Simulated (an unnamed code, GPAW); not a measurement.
# MgSiP$_{2}$ with GLLB-SC from a Python script

These are simulated results from GPAW 26.7.0, not measurements. The cell began as a measured structure and was relaxed with r2SCAN in plane waves (unnamed code). All runs are without spin polarisation.

It is tetragonal, I-42d (No. 122); a = 5.720 Å, c = 10.201 Å in the conventional setting, 20.86 Å³ an atom. Mg is surrounded by 4 P at 2.54 Å; Si is surrounded by 4 P at 2.25 Å; P is surrounded by 2 Si at 2.25 Å and 2 Mg at 2.54 Å.

GLLB-SC is a model potential. Its fundamental gap is the Kohn-Sham gap plus a derivative discontinuity, which the script evaluates at the band edges among the listed k points. Its total energy isn't variational and serves nothing here.

run.py reads:

```python
import json
from ase import Atoms
from gpaw import GPAW, PW, FermiDirac

atoms = Atoms(['Mg', 'Mg', 'Si', 'Si', 'P', 'P', 'P', 'P'],
              cell=[[-2.85991747, 2.85991747, 5.10046395], [2.85991747, -2.85991747, 5.10046395], [2.85991747, 2.85991747, -5.10046395]],
              scaled_positions=[[0.5, 0.5, 0.0], [0.25, 0.75, 0.5], [0.0, 0.0, 0.0], [0.75, 0.25, 0.5], [0.375, 0.332314026, 0.457314026], [0.667685974, 0.125, 1.042685974], [0.875, 0.917685974, 0.542685974], [0.082314026, 0.625, -0.042685974]],
              pbc=True)
calc = GPAW(mode=PW(400), xc='GLLBSC', kpts={'size': (4, 4, 4), 'gamma': True},
            occupations=FermiDirac(0.02), maxiter=100, legacy_gpaw=True, txt='gpaw.txt')
atoms.calc = calc
res = {'energy': atoms.get_potential_energy(force_consistent=True)}
res['electrons'] = calc.get_number_of_electrons()
res['k'] = calc.get_ibz_k_points().tolist()
res['levels'] = [calc.get_eigenvalues(kpt=i).tolist() for i in range(len(res['k']))]
points = [[0.0, 0.0, 0.0], [0.0, 0.0, 0.5], [0.25, 0.25, 0.25], [0.0, 0.5, 0.0], [0.5, 0.5, -0.5], [0.328601, 0.671399, -0.328601], [-0.328601, 0.328601, 0.328601], [-0.157202, 0.157202, 0.5], [0.5, 0.5, -0.157202]]
bands = calc.fixed_density(kpts=points, symmetry='off', nbands=round(res['electrons']) // 2 + 6, convergence={'bands': -2}, txt='bands.txt')
res['points'] = [bands.get_eigenvalues(kpt=i).tolist() for i in range(len(points))]
homo, lumo = bands.get_homo_lumo()
potential = calc.hamiltonian.xc.response.calculate_discontinuity_potential(homo, lumo)
res['discontinuity'] = bands.hamiltonian.xc.response.calculate_discontinuity(potential)
json.dump(res, open('results.json', 'w'))
print('free energy (eV):', round(res['energy'], 5))
```

Command: `python run.py`.

The log gpaw.txt, trimmed of paths, versions and times, then the last line on the terminal. An iter line gives the energy in eV and the logarithms of the changes of orbitals (plane waves alone) and density (c: converged):

```
___ ___ ___ _ _ _
 |   |   |_  | | | |

 | | | | | . | | | |

 |__ |  _|___|_____|  26.7.0
 |___|_|

Input parameters:
  kpts: {gamma: True,
         size: (4, 4, 4)}
  maxiter: 100
  mode: {ecut: 400.0,
         name: pw}
  occupations: {fixmagmom: False,
                name: fermi-dirac,
                width: 0.02}
  xc: GLLBSC

System changes: positions, numbers, cell, pbc, initial_charges, initial_magmoms

Initialize ...

species:
  Mg:
    name:    Magnesium
    Z:       12.0
    valence: 10
    core:    2
    charge:  0.0  # [|e|]
    compensation charges:
      type: gauss
      rc: 0.33  # [Å]
      lmax: 2
    cutoffs:
      filter: 1.86  # [Å]
      core: 0.54  # [Å]
    projectors
    | kind |    occ | energy [eV] | rcut [Å] |

    |------|--------|-------------|----------|

    |   2s |  2.000 |     -81.998 |    1.090 |

    |   3s |  2.000 |      -6.877 |    1.090 |

    |   2p |  6.000 |     -48.239 |    1.085 |

    |   3p |  0.000 |      -3.605 |    1.085 |

    |    d |        |       0.000 |    1.037 |

    Using partial waves for Mg as LCAO basis

  Si:
    name:    Silicon
    Z:       14.0
    valence: 4
    core:    10
    charge:  0.0  # [|e|]
    compensation charges:
      type: gauss
      rc: 0.33  # [Å]
      lmax: 2
    cutoffs:
      filter: 1.86  # [Å]
      core: 2.06  # [Å]
    projectors
    | kind |    occ | energy [eV] | rcut [Å] |

    |------|--------|-------------|----------|

    |   3s |  2.000 |     -12.033 |    1.058 |

    |   3p |  2.000 |      -5.571 |    1.058 |

    |    s |        |      15.179 |    1.058 |

    |    p |        |      21.640 |    1.058 |

    |    d |        |       0.000 |    1.058 |

    Using partial waves for Si as LCAO basis

  P:
    name:    Phosphorus
    Z:       15.0
    valence: 5
    core:    10
    charge:  0.0  # [|e|]
    compensation charges:
      type: gauss
      rc: 0.30  # [Å]
      lmax: 2
    cutoffs:
      filter: 1.69  # [Å]
      core: 1.81  # [Å]
    projectors
    | kind |    occ | energy [eV] | rcut [Å] |

    |------|--------|-------------|----------|

    |   3s |  2.000 |     -16.108 |    0.953 |

    |   3p |  3.000 |      -7.835 |    0.953 |

    |    s |        |      11.103 |    0.953 |

    |    p |        |      19.376 |    0.953 |

    |    d |        |       0.000 |    0.953 |

    Using partial waves for P as LCAO basis

Reference energy: -63762.348376  # eV

Spin-paired calculation

Convergence criteria:
 Maximum [total energy] change in last 3 cyles: 0.0005 eV / valence electron
 Maximum integral of absolute [dens]ity change: 0.0001 electrons / valence electron
 Maximum integral of absolute [eigenst]ate change: 4e-08 eV^2 / valence electron
 Maximum number of scf [iter]ations: 100
 (Square brackets indicate name in SCF output, whereas a 'c' in
 the SCF output indicates the quantity has converged.)

Symmetries present (total): 4

  ( 1  0  0)  ( 0  1  0)  ( 0  0  1)  (-1 -1 -1)
  ( 0  1  0)  ( 1  0  0)  (-1 -1 -1)  ( 0  0  1)
  ( 0  0  1)  (-1 -1 -1)  ( 0  1  0)  ( 1  0  0)

64 k-points: 4 x 4 x 4 Monkhorst-Pack grid + [1/8,1/8,1/8]
14 k-points in the irreducible part of the Brillouin zone
       k-points in crystal coordinates                weights
   0:     0.00000000    0.00000000    0.00000000          1/64
   1:     0.25000000   -0.25000000    0.00000000          4/64
   2:     0.25000000   -0.25000000    0.25000000          4/64
   3:     0.25000000    0.00000000    0.00000000          8/64
   4:     0.25000000    0.25000000   -0.25000000          2/64
   5:     0.25000000    0.25000000    0.25000000          2/64
   6:     0.50000000    0.00000000    0.25000000          8/64
   7:     0.50000000    0.00000000    0.50000000          4/64
   8:     0.50000000    0.25000000    0.00000000          8/64
   9:     0.50000000    0.25000000    0.25000000          8/64
          ...
  13:     0.50000000    0.50000000    0.50000000          1/64

Wave functions: Plane wave expansion
  Cutoff energy: 400.000 eV
  Number of coefficients (min, max): 3009, 3061
  Pulay-stress correction: 0.000000 eV/Ang^3 (de/decut=0.000000)
  Using FFTW library
  ScaLapack parameters: grid=1x1, blocksize=None
  Wavefunction extrapolation:
    Improved wavefunction reuse through dual PAW basis

Occupation numbers: Fermi-Dirac:
  width: 0.0200  # eV

Eigensolver
   Davidson(niter=2)

Densities:
  Coarse grid: 32*32*32 grid
  Fine grid: 64*64*64 grid
  Total Charge: 0.000000

Density mixing:
  Method: separate
  Backend: msr1
  Linear mixing parameter: 0.05
  old densities: 10
  Width of damping distribution: 1.1
  Damping of long wavelength oscillations: 20

Hamiltonian:
  XC and Coulomb potentials evaluated on a 64*64*64 grid
  Using the GLLBSC Exchange-Correlation functional
  External potential:
    NoExternalPotential

XC parameters: GLLBSC functional being used consists of
  -----------------------------------------------------------------------
  | Weight | Module     | Description                                   |

  -----------------------------------------------------------------------
  |  1.000 | SCREENING  | GGA_X_PBE_SOL with 2 nearest neighbor stencil |

  |  1.000 | RESPONSE   | eps=0.0500 eV                                 |

  |  1.000 | XC         | GGA_C_PBE_SOL with 2 nearest neighbor stencil |

  -----------------------------------------------------------------------

Total number of cores used: 1

Number of atoms: 8
Number of atomic orbitals: 40
Number of bands in calculation: 33
Number of valence electrons: 48
Bands to converge: occupied

... initialized

Initializing position-dependent things.

Density initialized from atomic densities
Creating initial wave functions:
  33 bands from LCAO basis set
Positions:
   0 Mg     0.000000    0.000000    5.100464    ( 0.0000,  0.0000,  0.0000)
   1 Mg     2.859917    0.000000    2.550232    ( 0.0000,  0.0000,  0.0000)
   2 Si     0.000000    0.000000    0.000000    ( 0.0000,  0.0000,  0.0000)
   3 Si    -0.000000    2.859917    2.550232    ( 0.0000,  0.0000,  0.0000)
   4 P      1.185802    1.429959    1.275116    ( 0.0000,  0.0000,  0.0000)
   5 P      1.429959    4.534033   -1.275116    ( 0.0000,  0.0000,  0.0000)
   6 P      1.674115    1.429959    6.375580    ( 0.0000,  0.0000,  0.0000)
   7 P      1.429959   -1.674115    3.825348    ( 0.0000,  0.0000,  0.0000)

Unit cell:
           periodic     x           y           z      points  spacing
  1. axis:    yes   -2.859917    2.859917    5.100464    32     0.1559
  2. axis:    yes    2.859917   -2.859917    5.100464    32     0.1559
  3. axis:    yes    2.859917    2.859917   -5.100464    32     0.1264

  Lengths:   6.509454   6.509454   6.509454
  Angles:  127.875385 127.875385  76.826987

Effective grid spacing dv^(1/3) = 0.1720

iter:   1   -43.174264
iter:   2   -46.304524   -0.81  -0.97
iter:   3   -45.230648   -1.82  -0.89
iter:   4   -42.640908   -1.57  -0.98
iter:   5   -42.012162   -2.52  -1.36
iter:   6   -42.014888   -3.57  -1.54
iter:   7   -42.085394   -4.21  -1.53
iter:   8   -42.160192   -4.28  -1.49
iter:   9   -41.999373   -3.70  -1.45
iter:  10   -41.538980   -2.48  -1.54
iter:  11   -41.576565   -3.80  -2.27
iter:  12   -41.534581   -4.00  -2.45
iter:  13   -41.535635   -4.84  -3.41
iter:  14   -41.536766c  -5.89  -3.45
iter:  15   -41.537742c  -6.33  -3.65
iter:  16   -41.537570c  -7.53c -4.23c

Converged after 16 iterations.

Energy contributions relative to reference atoms: (reference = -63762.348376)

Kinetic:        +96.948167
Potential:      -85.018895
External:        +0.000000
XC:             -53.333483
Entropy (-ST):   -0.000000
Local:           -0.133358
SIC:             +0.000000
--------------------------
Free energy:    -41.537570
Extrapolated:   -41.537570

GLLBSC response reference energy: 3.19658 eV (from HOMO)

Showing only first 2 kpts
 Kpt  Band  Eigenvalues  Occupancy
  0    22      2.94795    2.00000
  0    23      3.19653    2.00000
  0    24      4.83956    0.00000
  0    25      6.07023    0.00000

  1    22      2.39471    2.00000
  1    23      2.76867    2.00000
  1    24      5.66569    0.00000
  1    25      6.65855    0.00000

Fermi level: 3.59008

Gap: 1.643 eV
Transition (v -> c):
  (s=0, k=0, n=23, [0.00, 0.00, 0.00]) -> (s=0, k=0, n=24, [0.00, 0.00, 0.00])
No difference between direct/indirect transitions

free energy (eV): -41.53757
```

The gap in the log is over the mesh alone; results.json adds the listed points. GLLB-SC gives a gap of 2.49 eV (1.643 eV Kohn-Sham over the listed points plus 0.846 eV discontinuity). On the same cell, plane-wave PBE (unnamed code, 6×6×6 k points and the special points) gives a gap of 1.35 eV and r2SCAN a gap of 1.62 eV; on shared hosts these took about 17 and 34 core-seconds on the 8-atom cell. Semilocal gaps usually lie below measured ones.
